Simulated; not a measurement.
RbSn2Br5 — Sn-119 Mössbauer parameters

Cell: a computed structure from the Materials Project (it need not be an observed phase), atoms as given.

Space group I4/mcm (No. 140); a = 8.4724, c = 15.0957 Å.

| site | Wyckoff | site symmetry | x | y | z |
| --- | --- | --- | --- | --- | --- |
| Rb | 4a | 422 | 0.0000 | 0.0000 | 0.2500 |
| Sn | 8h | m.2m | 0.3185 | 0.1815 | 0.0000 |
| Br7 | 16l | ..m | 0.1631 | 0.3369 | 0.1328 |
| Br14 | 4c | 4/m.. | 0.0000 | 0.0000 | 0.0000 |

One atom of each set is listed; the run and its k-mesh use a cell of 16 atoms with edges of 9.64, 9.64, 9.64 Å.

Level of theory: DFT, r2SCAN, plane waves and PAW, scalar-relativistic, 500 eV cutoff, Γ-centred 5×5×5 k-points, Fermi–Dirac smearing 0.02 eV.

Isomer shifts (against SnO₂) follow from the electron density at the nucleus, δ = α(ρ − ρ₀), with α = 0.093 mm s⁻¹ a₀³ and ρ₀ = 183072.84 a₀⁻³ from a line fitted to 8 measured compounds at this level of theory (rms miss 0.14 mm/s). ΔE_Q = ½eQV_zz(1 + η²/3)^½ with Q = -0.132 b for the 23.9 keV state.

(1) Where do the absorption lines lie?

Answers

(1) Sn (4 atoms a cell): δ = 3.92, |ΔE_Q| = 1.29 mm/s, a doublet at 3.27 and 4.57 mm/s.

Without spin–orbit coupling (the program notes it for Sn) the gradients can shift by some per cent, and by up to a factor of two, as the program warns. With these PAW files V_zz is typically within 2 to 3 % of all-electron values, but misses above 10 % occur on Sn. Shifts outside the range of the fitted compounds (-0.5 to 3.2 mm/s for Sn) are extrapolations.

Time and hardware: the run behind this (16 atoms in its input) took 3.6 min (wall time) on one thread of Arm Neoverse V1. Launch command: `dft run input.yaml --threads 1 --pin off --max-ram 2560MiB --backend cpu --events-out ev --progress --plain --runs-dir out`. The host was shared, and the program was a development build.
